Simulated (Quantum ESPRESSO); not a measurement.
Write the native input for Quantum ESPRESSO 7.5 that does the following.

| Property | Result |
| --- | --- |
| Task | real-space fields |
| Functional | vdW-DF2 |
| Potentials or basis | PseudoDojo 0.4.1 SR PBE standard |
| Cutoff | 925 eV |
| Density cutoff | 3701 eV |
| k mesh | 11 × 8 × 8 |
| Occupations | fermi-dirac, width 0.05 eV |
| Spin | no spin polarisation |
| Mixing beta | 0.5 |
| Most SCF iterations | 120 |
| SCF threshold | 8e-10 Ry |

The system is AlIr.

```
CELL_PARAMETERS angstrom
-2.99455 0.00000 0.00000
0.00000 2.99455 2.99455
0.00000 2.99455 -2.99455
ATOMIC_POSITIONS crystal
Al 0.96266 0.78488 0.05473
Al 0.03734 0.71512 0.44527
Ir 0.31504 0.52492 0.92701
Ir 0.68496 0.97508 0.57299
```

The cell comes from a database or a generator and needn't be the stable form of this composition.

One way to write it, as run:

pw.in

```
&CONTROL
  calculation = 'scf'
  prefix = 'pwscf'
  outdir = './tmp'
  pseudo_dir = './pseudo'
  tprnfor = .true.
  tstress = .true.
  disk_io = 'low'
/
&SYSTEM
  ibrav = 0
  nat = 4
  ntyp = 2
  ecutwfc = 68
  nbnd = 28
  input_dft = 'vdw-df2'
  occupations = 'smearing'
  smearing = 'fd'
  degauss = 0.00367493
/
&ELECTRONS
  conv_thr = 8d-10
  electron_maxstep = 120
  mixing_beta = 0.5
/
ATOMIC_SPECIES
Al    26.9815 Al.upf
Ir   192.2170 Ir.upf
CELL_PARAMETERS angstrom
  -2.9945548500    0.0000000000    0.0000000000
   0.0000000000    2.9945548500    2.9945548500
   0.0000000000    2.9945548500   -2.9945548500
ATOMIC_POSITIONS crystal
Al     0.9626550500    0.7848751800    0.0547333400
Al     0.0373449500    0.7151248200    0.4452666600
Ir     0.3150425200    0.5249218000    0.9270066700
Ir     0.6849574800    0.9750782000    0.5729933300
K_POINTS automatic
11 8 8 0 0 0
```

pp_density.in

```
&INPUTPP
  prefix = 'pwscf'
  outdir = './tmp'
  filplot = 'density.dat'
  plot_num = 0
/
&PLOT
  nfile = 1
  filepp(1) = 'density.dat'
  iflag = 3
  output_format = 6
  fileout = 'density.cube'
/
```

pp_potential.in

```
&INPUTPP
  prefix = 'pwscf'
  outdir = './tmp'
  filplot = 'potential.dat'
  plot_num = 11
/
&PLOT
  nfile = 1
  filepp(1) = 'potential.dat'
  iflag = 3
  output_format = 6
  fileout = 'potential.cube'
/
```

pp_elf.in

```
&INPUTPP
  prefix = 'pwscf'
  outdir = './tmp'
  filplot = 'elf.dat'
  plot_num = 8
/
&PLOT
  nfile = 1
  filepp(1) = 'elf.dat'
  iflag = 3
  output_format = 6
  fileout = 'elf.cube'
/
```

pp_potential_ks.in

```
&INPUTPP
  prefix = 'pwscf'
  outdir = './tmp'
  filplot = 'potential_ks.dat'
  plot_num = 1
/
&PLOT
  nfile = 1
  filepp(1) = 'potential_ks.dat'
  iflag = 3
  output_format = 6
  fileout = 'potential_ks.cube'
/
```

Potentials or basis: PseudoDojo 0.4.1 SR PBE standard.

The run is started by

```bash
$ OMP_NUM_THREADS=1 pw.x -in pw.in > pw.out
$ OMP_NUM_THREADS=1 pp.x -in pp_density.in > pp_density.out
$ OMP_NUM_THREADS=1 pp.x -in pp_potential.in > pp_potential.out
$ OMP_NUM_THREADS=1 pp.x -in pp_elf.in > pp_elf.out
$ OMP_NUM_THREADS=1 pp.x -in pp_potential_ks.in > pp_potential_ks.out
```

Results of the run:

* Pressure: 196.1 GPa
* Largest force: 41.531 eV/Å
* Band gap on the k mesh: none (metal or under the smearing width)

Caveat: the potentials were made for another functional, which shifts forces and pressure; the pressure on the cell as given is tens of GPa.

Wall time 16 min on 1 thread of AMD EPYC 7R13 Processor (Zen 3), with other jobs on the host, peak memory 0.62 GiB.
